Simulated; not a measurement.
A plane-wave DFT run (scalar-relativistic PAW potentials unless the input names others): input and command.

```yaml
crystal:
  lattice:
    - [3.2884482857, 0.0, 0.0]
    - [-1.6442241429, 2.8478797545, 0.0]
    - [0.0, 0.0, 10.5011954852]
  atoms:
    - { symbol: Mg, position: [0.3333333333, 0.6666666667, 0.0032651302] }
    - { symbol: Zn, position: [0.6666666667, 0.3333333333, 0.2552783939] }
    - { symbol: O, position: [0.3333333333, 0.6666666667, 0.1939236937] }
    - { symbol: O, position: [0.6666666667, 0.3333333333, 0.4466492611] }
    - { symbol: Zn, position: [0.3333333333, 0.6666666667, 0.5061674926] }
    - { symbol: Zn, position: [0.6666666667, 0.3333333333, 0.7576767619] }
    - { symbol: O, position: [0.3333333333, 0.6666666667, 0.6977855845] }
    - { symbol: O, position: [0.6666666667, 0.3333333333, 0.9484536822] }
basis:
  ecutwfc: 420
  precision: f64
kpoints:
  mp_grid: { grid: [12, 12, 4] }
hamiltonian:
  xc: pbe
scf:
  occupations: { method: gaussian, width: 0.02 }
  eigensolver: { kind: davidson }
output:
  forces: true
  eigenvalues: true
  stress: true
magnetization:
  spin_polarized: true
```

```bash
dft run input.yaml --threads 2 --pin off --max-ram 5120MiB --backend cpu --events-out ev --progress --plain --runs-dir out
```

Abridged log:
```
Pseudopotentials: kind: paw
Pseudopotential: Mg, paw, valence charge 10, recommended cutoff 420 eV (normal)
Pseudopotential: Zn, paw, valence charge 12, recommended cutoff 420 eV (normal)
Pseudopotential: O, paw, valence charge 6, recommended cutoff 420 eV (normal)
Functional definition: PBE
Crystal: 8 atoms, lattice volume = 98.345 Å³
Basis set: ecut = 420 eV, 1967 PW (Γ), exchange–correlation on 48×48×144 points (8 copies of the dense FFT grid, shifted against one another)
Bands: 43, of which v1, the nominal top of the filled ones, is band 35 counted from 1 (34 counted from 0)
Symmetry: 6 space group operations
Space group: P3m1 (ITA 156), of the structure as read, at distance tolerance 4.6e-5 Å
k-points: 69 of 576 (time reversal used)
Initial density: superposition of atomic densities (chi_scale 0.1, normalization cell, long waves kept (reshape's long-wave potential 0.05 eV rms))
Initial wavefunctions: pseudopotential atomic-orbital guess
Functional: x = pbe(κ = 0.804, μ = 0.21951497), c = pbe(β = 0.06672455)
SCF iter   1: F=—  HF=-14156.336885 eV  |F-HF|=—  |Δ(HF+E_count)|=         —  Δρ=4.78e-2 (↑4.78e-2 ↓4.78e-2) dr2=5.39e0  dr2_m=0.00e0  M=0.000 μB ∫|m|=0.000 μB  β_m=0.30  ethr=7.87e-3  ⟨swp⟩=2.9  Hψ=15299  notcnv=0
spin=Collinear: Resta preconditioning applied to the charge; magnetization (m = ρ↑ − ρ↓) channel mixes plain (no charge-response kernel on spin).
SCF iter   2: F=—  HF=-14155.065856 eV  |F-HF|=—  |Δ(HF+E_count)|=    1.27e0  Δρ=2.96e-2 (↑2.96e-2 ↓2.96e-2) dr2=2.31e0  dr2_m=0.00e0  M=0.000 μB ∫|m|=0.000 μB  β_m=0.49  ethr=7.70e-3  ⟨swp⟩=2.1  Hψ=5938  notcnv=0  defer=3
SCF iter   3: F=—  HF=-14154.201933 eV  |F-HF|=—  |Δ(HF+E_count)|=   8.64e-1  Δρ=8.78e-3 (↑6.74e-3 ↓8.78e-3) dr2=2.22e-1  dr2_m=1.08e-2  M=0.267 μB ∫|m|=0.267 μB  ethr=2.94e-4  ⟨swp⟩=3.1  Hψ=13837  notcnv=0  defer=14
Mixer restart at iter 3: flushing history
SCF iter   4: F=—  HF=-14154.521092 eV  |F-HF|=—  |Δ(HF+E_count)|=         —  Δρ=7.98e-3 (↑7.98e-3 ↓7.42e-3) dr2=2.05e-1  dr2_m=8.85e-3  M=0.000 μB ∫|m|=0.026 μB  β_m=0.49  ethr=2.94e-4  ⟨swp⟩=2.1  Hψ=11891  notcnv=0  defer=21
Mixer restart at iter 4: flushing history
SCF iter   5: F=—  HF=-14154.535096 eV  |F-HF|=—  |Δ(HF+E_count)|=         —  Δρ=4.52e-3 (↑4.52e-3 ↓4.52e-3) dr2=9.47e-2  dr2_m=0.00e0  M=0.000 μB ∫|m|=0.000 μB  β_m=0.49  ethr=2.92e-4  ⟨swp⟩=4.3  Hψ=6295  notcnv=0  defer=26
SCF iter   6: F=—  HF=-14154.546096 eV  |F-HF|=—  |Δ(HF+E_count)|=   1.10e-2  Δρ=3.04e-3 (↑3.04e-3 ↓3.04e-3) dr2=4.32e-2  dr2_m=0.00e0  M=0.000 μB ∫|m|=0.000 μB  β_m=0.73  ethr=1.35e-4  ⟨swp⟩=4.4  Hψ=6352  notcnv=0  defer=52
SCF iter   7: F=—  HF=-14154.562214 eV  |F-HF|=—  |Δ(HF+E_count)|=   1.61e-2  Δρ=9.78e-4 (↑9.78e-4 ↓9.78e-4) dr2=3.14e-3  dr2_m=0.00e0  M=0.000 μB ∫|m|=0.000 μB  β_m=0.67  ethr=6.17e-5  ⟨swp⟩=5.7  Hψ=9012  notcnv=0  defer=13
SCF iter   8: F=—  HF=-14154.561695 eV  |F-HF|=—  |Δ(HF+E_count)|=   5.19e-4  Δρ=5.30e-4 (↑5.30e-4 ↓5.30e-4) dr2=8.23e-4  dr2_m=0.00e0  M=0.000 μB ∫|m|=0.000 μB  β_m=0.64  ethr=4.49e-6  ⟨swp⟩=4.2  Hψ=9400  notcnv=0  defer=2
SCF iter   9: F=—  HF=-14154.562009 eV  |F-HF|=—  |Δ(HF+E_count)|=   3.14e-4  Δρ=1.95e-4 (↑1.95e-4 ↓1.95e-4) dr2=1.87e-4  dr2_m=0.00e0  M=0.000 μB ∫|m|=0.000 μB  β_m=0.82  ethr=1.18e-6  ⟨swp⟩=4.0  Hψ=7749  notcnv=0  defer=2
SCF iter  10: F=—  HF=-14154.562273 eV  |F-HF|=—  |Δ(HF+E_count)|=   2.63e-4  Δρ=1.03e-4 (↑1.03e-4 ↓1.03e-4) dr2=4.15e-5  dr2_m=0.00e0  M=0.000 μB ∫|m|=0.000 μB  β_m=0.73  ethr=2.67e-7  ⟨swp⟩=3.0  Hψ=6890  notcnv=0  defer=3
SCF iter  11: F=—  HF=-14154.562461 eV  |F-HF|=—  |Δ(HF+E_count)|=   1.89e-4  Δρ=2.77e-5 (↑2.77e-5 ↓2.77e-5) dr2=3.91e-6  dr2_m=0.00e0  M=0.000 μB ∫|m|=0.000 μB  β_m=0.79  ethr=5.93e-8  ⟨swp⟩=3.1  Hψ=7176  notcnv=0  defer=4
SCF iter  12: F=—  HF=-14154.562465 eV  |F-HF|=—  |Δ(HF+E_count)|=   3.40e-6  Δρ=1.21e-5 (↑1.21e-5 ↓1.21e-5) dr2=5.13e-7  dr2_m=0.00e0  M=0.000 μB ∫|m|=0.000 μB  β_m=0.78  ethr=5.59e-9  ⟨swp⟩=3.3  Hψ=7384  notcnv=0  defer=3
SCF iter  13: F=—  HF=-14154.562465 eV  |F-HF|=—  |Δ(HF+E_count)|=   1.89e-7  Δρ=6.96e-6 (↑6.96e-6 ↓6.96e-6) dr2=1.57e-7  dr2_m=0.00e0  M=0.000 μB ∫|m|=0.000 μB  β_m=0.75  ethr=7.33e-10  ⟨swp⟩=3.2  Hψ=7571  notcnv=0  defer=1
SCF iter  14: F=-14154.562465 eV  HF=-14154.562465 eV  |F-HF|=6.86e-9  |Δ(HF+E_count)|=   4.63e-8  Δρ=2.41e-6 (↑2.41e-6 ↓2.41e-6) dr2=1.99e-8  dr2_m=0.00e0  M=0.000 μB ∫|m|=0.000 μB  ethr=2.24e-10  ⟨swp⟩=3.9  Hψ=7285  notcnv=0  defer=1
SCF 1 converged in 14 iterations: F = -14154.562465 eV  dr2 = 1.99e-8
  Residual-converged pass: ⟨swp⟩=2.8  Hψ=5398  notcnv=0  max |occ|·‖R‖ = 6.6e-6 eV (tolerance 6.7e-6 eV) dr2=1.98e-8  dr2_m=0.00e0  dr2_onsite=9.33e-9  max |Δocc| = 0.0e0
SCF converged after 14 iterations
Magnetization: 0.0000 μB (35.0000 up, 35.0000 down)
Absolute magnetization: 0.0000 μB (∫|ρ↑−ρ↓|)
Spin contamination: 0.0000 ħ² per cell (⟨S²⟩ above its minimum at these occupations)
Per-site moments (μB) at R_I (Å): [(0.0, 0.81836607), (0.0, 0.82703423), (0.0, 0.82588392), (0.0, 0.82451222), (0.0, 0.82451222), (0.0, 0.82501880), (0.0, 0.82501880), (0.0, 0.81836607)]
Free energy (F): -14154.562465 eV
Harris-Foulkes:  -14154.562465 eV  (|F-HF|=6.86e-9)
Internal energy: -14154.562465 eV  (E = F + TS)
E sigma→0 (E₀):  -14154.562465 eV
Fermi energy:    6.948578 eV
--- Forces (eV/Å), atoms counted from 1 ---
  atom   1  Mg     0.00000000     0.00000000    -0.00012597
  atom   2  Zn     0.00000000     0.00000000     0.00117562
  atom   3  O      0.00000000     0.00000000     0.00236987
  atom   4  O      0.00000000     0.00000000    -0.00316728
  atom   5  Zn     0.00000000     0.00000000     0.00177244
  atom   6  Zn     0.00000000     0.00000000    -0.00076784
  atom   7  O      0.00000000     0.00000000     0.00022008
  atom   8  O      0.00000000     0.00000000    -0.00153929
--- Stress (GPa, compression-positive) ---
       -0.000836       0.000000       0.000000
        0.000000      -0.000836       0.000000
        0.000000       0.000000       0.025397
  P = ⅓ Tr σ = 0.0079 GPa (0.079 kbar)
```

Apart from outputs, empty bands and the relaxation, which only the reference makes, the input differs from a reference run on usual settings in magnetization: not typed → {"spin_polarized": true}; scf.eigensolver.kind: not typed → "davidson"; basis.precision: not typed → "f64". The reference, at the same geometry, ended its own course with pressure 0.01 GPa, largest force 0.003 eV/Å, gap on the mesh 1.16 eV. This run converged in 14 SCF iterations with an energy at zero smearing within 0.01 meV/atom of the reference's, pressure 0.01 GPa, largest force 0.003 eV/Å, gap on the mesh 1.16 eV.

It took 43 s on 2 threads of Arm Neoverse V1, on a shared host, peak memory 0.53 GiB.